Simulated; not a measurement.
Geometry optimisation: input, command and trajectory.

```yaml
crystal:
  lattice:
    - [2.798781865, 0.0, 0.0]
    - [-1.3993909325, 2.4238161948, 0.0]
    - [0.0, 0.0, 4.618273]
  atoms:
    - { symbol: Ni, position: [0.0, 0.0, 0.5] }
    - { symbol: O, position: [0.66666667, 0.33333333, 0.706039] }
    - { symbol: O, position: [0.33333333, 0.66666667, 0.293961] }
basis:
  ecutwfc: 420
kpoints:
  mp_grid: { grid: [12, 12, 6] }
hamiltonian:
  xc: pbe
  dispersion: d3bj
  hubbard: { sites: [{ species: Ni, l: d, u_eff: 6.2 }] }
scf:
  occupations: { method: gaussian, width: 0.02 }
output:
  forces: true
  stress: true
  eigenvalues: true
relax:
  adjacent_minimum: "off"
  f_tol: 0.005
  max_steps: 80
  cell: { stress_tol: 0.05 }
```

```bash
dft run input.yaml --threads 1 --pin off --max-ram 2560MiB --backend cpu --events-out ev --progress --plain --runs-dir out
```

Computed with DFT PBE+U+D3(BJ), scalar-relativistic, plane waves, PAW.

Of 9 frames 8 are shown, positions in Å and forces in eV/Å; the SCF threshold varies from step to step. Steps run on the plane waves of an earlier cell, with a Pulay correction in the pressure. The basis is chosen afresh for the last frame, the zero of the energies, and at times for earlier ones too; energy and pressure step there, also at an unchanged geometry. Spin polarisation was left out; whether the Ni atoms would carry moments isn't shown by this run.

```xyz
3
Lattice="2.7988 0.0000 0.0000 -1.3994 2.4238 0.0000 0.0000 0.0000 4.6183" Properties=species:S:1:pos:R:3:forces:R:3 pbc="T T T" step=1 free_energy_over_end_meV_per_atom=1.50 pressure_GPa=1.49
Ni    0.0000    0.0000    2.3091    0.0000    0.0000    0.0000
O     1.3994    0.8079    3.2607    0.0000    0.0000    0.1658
O     0.0000    1.6159    1.3576    0.0000    0.0000   -0.1658
3
Lattice="2.8011 0.0000 0.0000 -1.4005 2.4258 0.0000 0.0000 0.0000 4.5450" Properties=species:S:1:pos:R:3:forces:R:3 pbc="T T T" step=2 free_energy_over_end_meV_per_atom=-0.29 pressure_GPa=1.08
Ni    0.0000    0.0000    2.2725    0.0000    0.0000    0.0000
O     1.4005    0.8086    3.2266    0.0000    0.0000    0.0854
O     0.0000    1.6172    1.3184    0.0000    0.0000   -0.0854
3
Lattice="2.8064 0.0000 0.0000 -1.4032 2.4304 0.0000 0.0000 0.0000 4.5136" Properties=species:S:1:pos:R:3:forces:R:3 pbc="T T T" step=3 free_energy_over_end_meV_per_atom=-0.76 pressure_GPa=0.17
Ni    0.0000    0.0000    2.2568    0.0000    0.0000    0.0000
O     1.4032    0.8101    3.2122    0.0000    0.0000    0.0119
O     0.0000    1.6203    1.3013    0.0000    0.0000   -0.0119
3
Lattice="2.8073 0.0000 0.0000 -1.4037 2.4312 0.0000 0.0000 0.0000 4.5136" Properties=species:S:1:pos:R:3:forces:R:3 pbc="T T T" step=4 free_energy_over_end_meV_per_atom=-0.72 pressure_GPa=0.00
Ni    0.0000    0.0000    2.2568    0.0000    0.0000    0.0000
O     1.4037    0.8104    3.2125    0.0000    0.0000    0.0007
O     0.0000    1.6208    1.3011    0.0000    0.0000   -0.0007
3
Lattice="2.8073 0.0000 0.0000 -1.4037 2.4312 0.0000 0.0000 0.0000 4.5136" Properties=species:S:1:pos:R:3:forces:R:3 pbc="T T T" step=5 free_energy_over_end_meV_per_atom=0.03 pressure_GPa=-0.14
Ni    0.0000    0.0000    2.2568    0.0000    0.0000    0.0000
O     1.4037    0.8104    3.2125    0.0000    0.0000    0.0010
O     0.0000    1.6208    1.3011    0.0000    0.0000   -0.0010
3
Lattice="2.8076 0.0000 0.0000 -1.4038 2.4314 0.0000 0.0000 0.0000 4.4802" Properties=species:S:1:pos:R:3:forces:R:3 pbc="T T T" step=6 free_energy_over_end_meV_per_atom=-0.45 pressure_GPa=-0.02
Ni    0.0000    0.0000    2.2401    0.0000    0.0000    0.0000
O     1.4038    0.8105    3.1955    0.0000    0.0000   -0.0044
O     0.0000    1.6209    1.2846    0.0000    0.0000    0.0044
3
Lattice="2.8076 0.0000 0.0000 -1.4038 2.4314 0.0000 0.0000 0.0000 4.4802" Properties=species:S:1:pos:R:3:forces:R:3 pbc="T T T" step=7 free_energy_over_end_meV_per_atom=0.01 pressure_GPa=-0.06
Ni    0.0000    0.0000    2.2401    0.0000    0.0000    0.0000
O     1.4038    0.8105    3.1955    0.0000    0.0000   -0.0040
O     0.0000    1.6209    1.2846    0.0000    0.0000    0.0040
3
Lattice="2.8077 0.0000 0.0000 -1.4039 2.4316 0.0000 0.0000 0.0000 4.4738" Properties=species:S:1:pos:R:3:forces:R:3 pbc="T T T" step=9 free_energy_over_end_meV_per_atom=0.00 pressure_GPa=-0.01
Ni    0.0000    0.0000    2.2369    0.0000    0.0000    0.0000
O     1.4039    0.8105    3.1919    0.0000    0.0000    0.0007
O     0.0000    1.6210    1.2819    0.0000    0.0000   -0.0007
```

The run took 54 s on 1 thread of Intel(R) Xeon(R) Platinum 8259CL CPU @ 2.50GHz (Skylake/Cascade Lake), on a shared host, peak memory 0.44 GiB.